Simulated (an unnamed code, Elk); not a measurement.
# Where the states of BaTiO3 lie

```cif
data_structure
_symmetry_space_group_name_H-M 'P 1'
_symmetry_Int_Tables_number 1
_cell_length_a 3.9998
_cell_length_b 3.9998
_cell_length_c 4.0180
_cell_angle_alpha 90.000
_cell_angle_beta 90.000
_cell_angle_gamma 90.000
_cell_volume 64.28
loop_
_atom_site_label
_atom_site_type_symbol
_atom_site_fract_x
_atom_site_fract_y
_atom_site_fract_z
_atom_site_occupancy
Ba1 Ba 0.00000 0.00000 0.00000 1
Ti1 Ti 0.50000 0.50000 0.48200 1
O1 O 0.50000 0.50000 0.01600 1
O2 O 0.50000 0.00000 0.51500 1
O3 O 0.00000 0.50000 0.51500 1
```

The runs use the primitive cell with vectors (4.000, 0.000, 0.000), (0.000, 4.000, 0.000), (0.000, 0.000, 4.018) Å, to which the k mesh refers.

The conventional cell has a = 4.000 Å, b = 4.000 Å, c = 4.018 Å, α = 90.00°, β = 90.00°, γ = 90.00°. Ba (atom 1) is surrounded by 12 O at 2.79 to 2.88 Å. Ti (atom 2) is surrounded by 6 O at 1.87 to 2.15 Å. O (atom 3) is surrounded by 2 Ti at 1.87 to 2.15 Å. O (atom 4) has 2 Ti at 2.00 Å as nearest neighbours.

The cell is COD entry 2100858, as deposited and not checked against the literature; nothing was relaxed.

No spin–orbit coupling, which matters for the heavy atoms here.

All numbers below come from Elk 11.2.3 with local patches, DFT, PBE, all-electron APW+lo, Dirac cores, scalar-relativistic bands.

Numerical set-up: a Γ-centred 6×6×6 k mesh, Fermi–Dirac smearing of 0.0544 eV, R·Kmax = 8 on the mean sphere radius, lmax = 10, no spin polarisation; local orbitals for empty d or f shells were added to the species files; the unnamed code's LAPW agrees with Elk's plain run of this crystal within 0.15 eV in the gap (where the two part, Elk's levels and gaps are left out).

Q: Which of the resolved shells contributes most in the top eV of the valence band?

A: O p, with 60 % of all states there; Ba p follows with 2 %.

Q: Where is the centre of the filled Ti d states between -14 eV and the top of the filled states?

A: -2.85 eV from the valence-band top.

Q: Tabulate the density of states.

A: States per eV and cell, averaged over 0.4 eV, from -9.8 to 5.8 eV, with energies (bin centres) from the valence-band top; empty bins are left out. The partial columns, the largest 5 alone, are parts inside the muffin-tin spheres by angular momentum, or the part between the spheres (interstitial), summed over atoms of an element.
| E (eV) | total | interstitial | O p | Ti d | Ba p | O s |
| --- | --- | --- | --- | --- | --- | --- |
| -9.7 | 7.41 | 2.47 | 0.09 | 0.01 | 4.68 | 0.16 |
| -9.3 | 1.32 | 0.42 | 0.01 | 0.00 | 0.85 | 0.04 |
| -4.7 | 0.02 | 0.01 | 0.01 | 0.00 | 0.00 | 0.00 |
| -4.3 | 1.26 | 0.54 | 0.56 | 0.10 | 0.00 | 0.00 |
| -3.9 | 3.01 | 1.25 | 1.33 | 0.32 | 0.01 | 0.01 |
| -3.5 | 4.05 | 1.61 | 1.76 | 0.55 | 0.03 | 0.01 |
| -3.1 | 4.16 | 1.71 | 1.84 | 0.43 | 0.06 | 0.01 |
| -2.8 | 6.16 | 2.58 | 2.77 | 0.44 | 0.19 | 0.01 |
| -2.4 | 5.85 | 2.44 | 2.60 | 0.43 | 0.26 | 0.01 |
| -2.0 | 3.65 | 1.49 | 1.75 | 0.24 | 0.10 | 0.01 |
| -1.6 | 2.76 | 1.11 | 1.44 | 0.11 | 0.04 | 0.01 |
| -1.2 | 3.91 | 1.46 | 2.23 | 0.09 | 0.06 | 0.01 |
| -0.8 | 6.72 | 2.40 | 3.95 | 0.13 | 0.13 | 0.02 |
| -0.4 | 4.18 | 1.44 | 2.56 | 0.06 | 0.07 | 0.01 |
| -0.1 | 0.95 | 0.32 | 0.61 | 0.00 | 0.01 | 0.00 |
| 0.3 | 0.00 | 0.00 | 0.00 | 0.00 | 0.00 | 0.00 |
| 1.9 | 0.10 | 0.03 | 0.00 | 0.07 | 0.00 | 0.00 |
| 2.3 | 0.94 | 0.26 | 0.06 | 0.61 | 0.00 | 0.00 |
| 2.6 | 1.97 | 0.51 | 0.16 | 1.27 | 0.00 | 0.00 |
| 3.0 | 2.84 | 0.65 | 0.30 | 1.85 | 0.00 | 0.00 |
| 3.4 | 5.07 | 1.05 | 0.61 | 3.35 | 0.01 | 0.01 |
| 3.8 | 3.89 | 0.75 | 0.47 | 2.63 | 0.01 | 0.00 |
| 4.2 | 1.18 | 0.20 | 0.11 | 0.85 | 0.00 | 0.02 |
| 4.6 | 1.19 | 0.17 | 0.07 | 0.89 | 0.00 | 0.05 |
| 5.0 | 1.58 | 0.23 | 0.13 | 1.13 | 0.00 | 0.06 |
| 5.3 | 1.35 | 0.23 | 0.14 | 0.89 | 0.00 | 0.05 |
| 5.7 | 1.31 | 0.34 | 0.15 | 0.70 | 0.00 | 0.04 |

Wall time of the runs with 5 atoms in the input: unnamed code, 2.1 min on 2 threads of Arm Neoverse V1. The hosts were shared, and the unnamed code was a development build.
